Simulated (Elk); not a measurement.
Crystal: NaI.

```xyz
2
Lattice="0.0000 3.2364 3.2364 3.2364 0.0000 3.2364 3.2364 3.2364 0.0000" Properties=species:S:1:pos:R:3 pbc="T T T"
I     3.2364    3.2364    3.2364
Na    0.0000    0.0000    0.0000
```

Base run:

* Program: Elk 11.2.3 (patched build)
* Functional: PBEsol
* Potentials or basis: APW+lo
* rgkmax: 8
* k mesh: 7 × 7 × 7
* Occupations: fermi-dirac, width 0.05 eV
* Spin: no spin polarisation

Its results: band gap on the k mesh 3.51 eV, direct.

**Question.** The run is repeated on the same cell with these changes: functional from PBEsol to PBE. What comes out?

**Answer.** Band gap on the k mesh 3.65 eV, direct.

Caveats: spin-orbit coupling is left out, which moves the levels of the heavy elements.

Not every run made on this cell is shown here.

Time and hardware: of two timed runs behind this (inputs of 2 atoms), the shorter took 7.3 s of wall time and the longer 8.7 s, on 4 threads of Arm Neoverse V1 or Intel Xeon Platinum 8488C (Sapphire Rapids). The hosts were shared, so the times are rough.
